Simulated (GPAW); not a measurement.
# GaP (P6_3mc) in GPAW: reference runs

Aim: a first look at GaP with PBE, on the cell as given and on a disturbed one.

All numbers are computed with GPAW 26.7.0; they aren't measurements. Logs are shortened: lines on timing, memory, paths and dates and some standing lists are left out, and cuts for length are marked. The log counts tension as positive stress, the text compression.

## 1. The crystal as given

Symmetry: P6_3mc, No. 186, hexagonal system. The conventional cell has a = 3.842 Å, b = 3.842 Å, c = 6.333 Å, α = 90.00°, β = 90.00°, γ = 120.00°. Ga (site symmetry 3m) is surrounded by 4 P at 2.36 to 2.37 Å. P (site symmetry 3m) has 4 Ga at 2.36 to 2.37 Å as nearest neighbours.

Measurements of this composition are mostly on another form, of space group No. 216.

## 2. Single point, PBE

run.py

```python
from ase import Atoms
from ase.dft.bandgap import bandgap
from ase.io import write
from ase.units import GPa
from gpaw import GPAW, PW

atoms = Atoms(['Ga', 'Ga', 'P', 'P'],
              cell=[[3.8417188846, 0.0, 0.0],
                    [-1.9208594423, 3.3270261483, 0.0],
                    [0.0, 0.0, 6.33293273]],
              scaled_positions=[[0.3333333333, 0.6666666667, 0.00005449],
                                [0.6666666667, 0.3333333333, 0.50005449],
                                [0.3333333333, 0.6666666667, 0.37394551],
                                [0.6666666667, 0.3333333333, 0.87394551]],
              pbc=True)

calc = GPAW(mode=PW(600),
            xc='PBE',
            kpts={'size': (8, 8, 4), 'gamma': True},
            occupations={'name': 'fermi-dirac', 'width': 0.05},
            nbands=18,
            convergence={'density': 1e-05, 'energy': 1e-05},
            maxiter=150,
            txt='gpaw.txt')
atoms.calc = calc
energy = atoms.get_potential_energy()
forces = atoms.get_forces()
stress = atoms.get_stress()
calc.write('gs.gpw')
write('result.traj', atoms)
print(f'Energy: {energy:.6f} eV')
print('Forces (eV/A):')
print(forces.round(4))
print('Stress (GPa):', (stress / GPa).round(3))
print('Fermi level:', round(calc.get_fermi_level(), 4), 'eV')
print(f'Gap: {bandgap(calc)[0]:.4f} eV, direct: {bandgap(calc, direct=True)[0]:.4f} eV')
```

Potentials or basis: GPAW PAW data sets (gpaw-data 1.2.1), pw.

Command:

```
$ OMP_NUM_THREADS=1 python run.py
```

gpaw.txt:

```text
__  _  _
 | _ |_)|_||  |
 |__||  | ||/\| - 26.7.0

Input parameters:
  mode=PW(ecut=600.0),
  convergence={'density': 1e-05, 'energy': 1e-05},
  kpts=MonkhorstPack(size=(8, 8, 4), gamma=True),
  maxiter=150,
  nbands=18,
  occupations=Occupations(name='fermi-dirac', width=0.05),
  xc=XC(name='PBE')

Diagonalizing LCAO Hamiltonian
Converting LCAO to pw mode

            P

            Ga
        P

        Ga

Atoms  # Å, Bohr magnetons
|   | symbol |         x |        y |        z |    initial magnetic moments |
|---|--------|-----------|----------|----------|-----------------------------|
| 0 |     Ga | -0.000000 | 2.218017 | 0.000345 | ( 0.0000,  0.0000,  0.0000) |
| 1 |     Ga |  1.920859 | 1.109009 | 3.166811 | ( 0.0000,  0.0000,  0.0000) |
| 2 |      P | -0.000000 | 2.218017 | 2.368172 | ( 0.0000,  0.0000,  0.0000) |
| 3 |      P |  1.920859 | 1.109009 | 5.534638 | ( 0.0000,  0.0000,  0.0000) |

Unit cell  # Å
| periodic |         x |        y |        z |  lengths |     angles |
|----------|-----------|----------|----------|----------|------------|
|      yes |  3.841719 | 0.000000 | 0.000000 | 3.841719 |  90.000000 |
|      yes | -1.920859 | 3.327026 | 0.000000 | 3.841719 |  90.000000 |
|      yes |  0.000000 | 0.000000 | 6.332933 | 6.332933 | 120.000000 |

Number of symmetries: 6
Symmetry operations  # r_c * U_cc + t_c -> r_c
|   | kind |            matrix            |
|---|------|------------------------------|
| 0 |  σ   |  1, 1, 0,  0,-1, 0,  0, 0, 1 |
| 1 |  E   |  1, 0, 0,  0, 1, 0,  0, 0, 1 |
| 2 |  C3  |  0, 1, 0, -1,-1, 0,  0, 0, 1 |
| 3 |  σ   |  0,-1, 0, -1, 0, 0,  0, 0, 1 |
| 4 |  σ   | -1, 0, 0,  1, 1, 0,  0, 0, 1 |
| 5 |  C3  | -1,-1, 0,  1, 0, 0,  0, 0, 1 |

BZ-sampling:
  Number of BZ points: 256
  Number of IBZ points: 35

  Monkhorst-Pack size: [8, 8, 4]
  Monkhorst-Pack shift: [0.0625, 0.0625, 0.125]

K-points  # in reciprocal-cell coordinates
|     |                                coordinates |     weight |
|-----|--------------------------------------------|------------|
|   0 | (  0.00000000,   0.00000000,   0.00000000) | 0.00390625 |
|   1 | (  0.00000000,   0.00000000,   0.25000000) | 0.00781250 |
|   2 | (  0.00000000,   0.00000000,   0.50000000) | 0.00390625 |
|   3 | (  0.12500000,   0.00000000,  -0.25000000) | 0.02343750 |
|   4 | (  0.12500000,   0.00000000,   0.00000000) | 0.02343750 |
|   5 | (  0.12500000,   0.00000000,   0.25000000) | 0.02343750 |
|   6 | (  0.12500000,   0.00000000,   0.50000000) | 0.02343750 |
|   7 | (  0.25000000,  -0.12500000,   0.00000000) | 0.02343750 |
|   8 | (  0.25000000,  -0.12500000,   0.25000000) | 0.04687500 |
|   9 | (  0.25000000,  -0.12500000,   0.50000000) | 0.02343750 |
| ... |                                            |            |
|  34 | (  0.50000000,   0.50000000,   0.50000000) | 0.01171875 |

Plane wave coefficients: 2743
Cutoff: 600.0 eV

Spin-components: 1 (collinear spins)
Bands:           18
Projectors:      20
Spin-degeneracy: 2
Datatype:        complex128

Parallelization:
  kpt:    1
  domain: 1
  band:   1

Density:
  Valence electrons: 16.0
  Components: 1
  Grid points: [24 24 36]
  Charge: 0.0  # |e|

Potential:
  Grid points: [24 24 36]

species:
  Ga:
    name:    Gallium
    Z:       31.0
    valence: 3
    core:    28
    charge:  0.0  # [|e|]
    compensation charges:
      type: gauss
      rc: 0.37  # [Å]
      lmax: 2
    cutoffs:
      filter: 2.06  # [Å]
      core: 4.17  # [Å]
    projectors
    | kind |    occ | energy [eV] | rcut [Å] |
    |------|--------|-------------|----------|
    |   4s |  2.000 |      -8.945 |    1.164 |
    |   4p |  1.000 |      -2.580 |    1.164 |
    |    s |        |      18.266 |    1.164 |
    |    p |        |      24.631 |    1.164 |
    |    d |        |       0.000 |    1.164 |

    Using partial waves for Ga as LCAO basis

  P:
    name:    Phosphorus
    Z:       15.0
    valence: 5
    core:    10
    charge:  0.0  # [|e|]
    compensation charges:
      type: gauss
      rc: 0.30  # [Å]
      lmax: 2
    cutoffs:
      filter: 1.69  # [Å]
      core: 1.81  # [Å]
    projectors
    | kind |    occ | energy [eV] | rcut [Å] |
    |------|--------|-------------|----------|
    |   3s |  2.000 |     -13.968 |    0.953 |
    |   3p |  3.000 |      -5.506 |    0.953 |
    |    s |        |      13.244 |    0.953 |
    |    p |        |      21.705 |    0.953 |
    |    d |        |       0.000 |    0.953 |

    Using partial waves for P as LCAO basis

Reference energy: -124375.170375  # eV

eigensolver:
  PPCG
  Converge bands: occupied
  niter=2

density mixing:
  MSR1-Mixer
  Pratt-step length: 0.05
  Maximum mixing coefficient: 0.75
  Old densities: 10
  SVD Regularization: 0.005
  Good broyden scale: 1.0
  Trust region scale: 1.0
  Backstep threshold: 4.0
  History deletion threshold: 6.0
  Fourier metric: weight=20.0, sigma=0.015

occupation numbers:
  Fermi-Dirac:
    width: 0.0500  # eV

poisson solver:
  ecut: 4800.0  # eV

xc functional:
  name: PBE with 2 nearest neighbor stencil

convergence criteria:
- Maximum integral of absolute [dens]ity change: 1e-05 electrons / valence electron
- Maximum [total energy] change in last 3 cyles: 1e-05 eV / valence electron
- Maximum integral of absolute [eigenst]ate change: 4e-08 eV^2 / valence electron
maximum number of iterations: 150

SCF iterations
|iter     | |      energy | eigst |  dens |
|---------|-|-------------|-------|-------|
|iter:   1| |  -18.407996 | -0.28 |       |
|iter:   2| |  -18.340978 | -2.24 | -0.84 |
|iter:   3| |  -18.039388 | -1.80 | -0.87 |
|iter:   4| |  -18.041185 | -3.25 | -1.50 |
|iter:   5| |  -18.041818 | -4.27 | -2.04 |
|iter:   6| |  -18.041910 | -5.52 | -2.76 |
|iter:   7| |  -18.041911c| -7.06 | -3.78 |
|iter:   8| |  -18.041911c| -7.52c| -4.38 |
|iter:   9| |  -18.041911c| -8.28c| -4.81 |
|iter:  10| |  -18.041911c| -8.76c| -5.33c|

Converged in 10 steps
Energy contributions relative to reference atoms: (reference = -124375.170375)

Energy contributions:
  Kinetic:          48.967399
  Coulomb:         -42.918033
  Zero:              0.029729
  External:          0.000000
  Xc:              -24.121006
  Entropy:          -0.000000
  Spinorbit:         0.000000
  ----------------------------
  Free energy:     -18.041911
  Extrapolated:    -18.041911

dipole moment: (-0.000028, -0.000046, -12.679058)  # |e|*Ang

Fermi level: 5.772
Eigenvalues  # (at kpt = [0.000, 0.000, 0.000])
| band index |      eig [eV] | occ [0-2] |
|------------|---------------|-----------|
|          0 |        -7.520 |     2.000 |
|          1 |        -5.610 |     2.000 |
|          2 |        -1.660 |     2.000 |
|          3 |         3.819 |     2.000 |
|          4 |         3.819 |     2.000 |
|          5 |         4.873 |     2.000 |
[... 8 lines left out ...]
|         14 |        10.610 |     0.000 |
|         15 |        12.962 |     0.000 |
|        ... |               |           |
|         17 |        13.513 |     0.000 |

Gap: 1.415 eV
Transition (v -> c):
  (s=0, k=0, n=7, [0.00, 0.00, 0.00]) -> (s=0, k=0, n=8, [0.00, 0.00, 0.00])
No difference between direct/indirect transitions

Forces  # eV/Ang
|        x |        y |        z |
|----------|----------|----------|
|  0.00000 |  0.00000 |  0.01232 |  # Ga   0
| -0.00000 | -0.00000 |  0.01230 |  # Ga   1
|  0.00000 |  0.00000 | -0.01237 |  # P    2
| -0.00000 |  0.00000 | -0.01229 |  # P    3

Stress tensor  # eV/Ang^3
|         x |         y |         z |
|-----------|-----------|-----------|
| -0.028483 |  0.000000 |  0.000000 |
| -0.000000 | -0.028483 |  0.000000 |
|  0.000000 |  0.000000 | -0.027857 |

# Writing to gs.gpw (mode='')
```

stdout:

```text
Energy: -18.041911 eV
Forces (eV/A):
[[ 0.      0.      0.0123]
 [-0.     -0.      0.0123]
 [ 0.      0.     -0.0124]
 [-0.      0.     -0.0123]]
Stress (GPa): [-4.564 -4.564 -4.463  0.     0.     0.   ]
Fermi level: 5.7723 eV
Gap: 1.4148 eV, direct: 1.4148 eV
```

It took 30 s on 1 thread of Arm Neoverse V1, shared host; peak memory 0.2 GiB.

Results:

```yaml
Free_energy: -18.0419 eV
Pressure: 4.5 GPa
Largest_force: 0.012 eV/Å
Band_gap_on_the_k_mesh: 1.41 eV, direct
```

Forces in eV/Å, atoms in the order of the input:
```
Ga   0.000  0.000  0.012
Ga   0.000  0.000  0.012
P    0.000  0.000 -0.012
P    0.000  0.000 -0.012
```

 As with any semilocal functional, this PBE gap is likely too small.

## 3. Single point, PBE (atoms moved at random, drawn with an rms of 0.05 Å)

run.py

```python
from ase.dft.bandgap import bandgap
from ase.io import read, write
from ase.units import GPa
from gpaw import GPAW, PW

atoms = read('POSCAR')

calc = GPAW(mode=PW(600),
            xc='PBE',
            kpts={'size': (8, 8, 4), 'gamma': True},
            occupations={'name': 'fermi-dirac', 'width': 0.05},
            nbands=18,
            convergence={'density': 1e-05, 'energy': 1e-05},
            maxiter=150,
            txt='gpaw.txt')
atoms.calc = calc
energy = atoms.get_potential_energy()
forces = atoms.get_forces()
stress = atoms.get_stress()
calc.write('gs.gpw')
write('result.traj', atoms)
print(f'Energy: {energy:.6f} eV')
print('Forces (eV/A):')
print(forces.round(4))
print('Stress (GPa):', (stress / GPa).round(3))
print('Fermi level:', round(calc.get_fermi_level(), 4), 'eV')
print(f'Gap: {bandgap(calc)[0]:.4f} eV, direct: {bandgap(calc, direct=True)[0]:.4f} eV')
```

POSCAR

```
GaP
1.0
    3.8417188846      0.0000000000      0.0000000000
   -1.9208594423      3.3270261483      0.0000000000
    0.0000000000      0.0000000000      6.3329327300
Ga P
2 2
Direct
    0.3456810000      0.6847050000      0.0072180000
    0.6765810000      0.3358070000      0.4955080000
    0.3396890000      0.6664860000      0.3719340000
    0.6711930000      0.3312410000      0.8740070000
```

Potentials or basis: GPAW PAW data sets (gpaw-data 1.2.1), pw.

Command:

```
$ OMP_NUM_THREADS=1 python run.py
```

Run time: 1.9 min. Hardware: 1 thread of Arm Neoverse V1, shared host; peak memory 0.34 GiB.

The run converged. Its results:

```
Free energy            : -17.9909 eV
Pressure               : 4.7 GPa
Largest force          : 1.045 eV/Å
Band gap on the k mesh : 1.28 eV, direct
```

Forces on the atoms (eV/Å):
```
Ga   0.068 -0.722 -0.752
Ga  -0.096 -0.125  0.426
P    0.090  0.119  0.412
P   -0.062  0.728 -0.085
```

Stress tensor (GPa, compression positive):
```
 3.54  0.23 -0.02
 0.23  5.24 -1.04
-0.02 -1.04  5.35
```

Levels at points of the mesh, in eV from the valence-band top:
| k point | band 4 | band 5 | band 6 | band 7 | band 8 | band 9 | band 10 | band 11 | band 12 | band 13 |
| --- | --- | --- | --- | --- | --- | --- | --- | --- | --- | --- |
| (0.00, 0.00, 0.00) | -1.46 | -1.34 | -0.40 | -0.15 | 0.00 | 1.28 | 1.78 | 3.48 | 3.60 | 3.97 |
| (0.00, 0.00, 0.50) | -4.07 | -1.02 | -0.97 | -0.81 | -0.50 | 1.93 | 2.24 | 4.13 | 4.19 | 4.34 |
| (0.00, 0.50, 0.00) | -5.87 | -4.33 | -2.86 | -2.71 | -1.24 | 1.45 | 2.88 | 3.70 | 4.47 | 5.82 |
| (0.00, 0.50, 0.50) | -6.79 | -2.43 | -2.39 | -2.22 | -1.98 | 1.45 | 1.70 | 2.78 | 3.17 | 6.66 |
| (0.50, 0.00, 0.00) | -5.73 | -4.36 | -2.88 | -2.63 | -1.29 | 1.40 | 2.78 | 3.63 | 4.47 | 5.75 |
| (0.50, 0.00, 0.50) | -6.64 | -2.46 | -2.38 | -2.25 | -2.04 | 1.48 | 1.66 | 2.84 | 3.05 | 6.70 |
| (0.50, 0.50, 0.00) | -5.69 | -4.37 | -2.90 | -2.61 | -1.32 | 1.37 | 2.75 | 3.64 | 4.47 | 5.69 |
| (0.50, 0.50, 0.50) | -6.60 | -2.46 | -2.40 | -2.25 | -2.06 | 1.48 | 1.65 | 2.83 | 3.04 | 6.70 |

 A k mesh can miss the band edges.
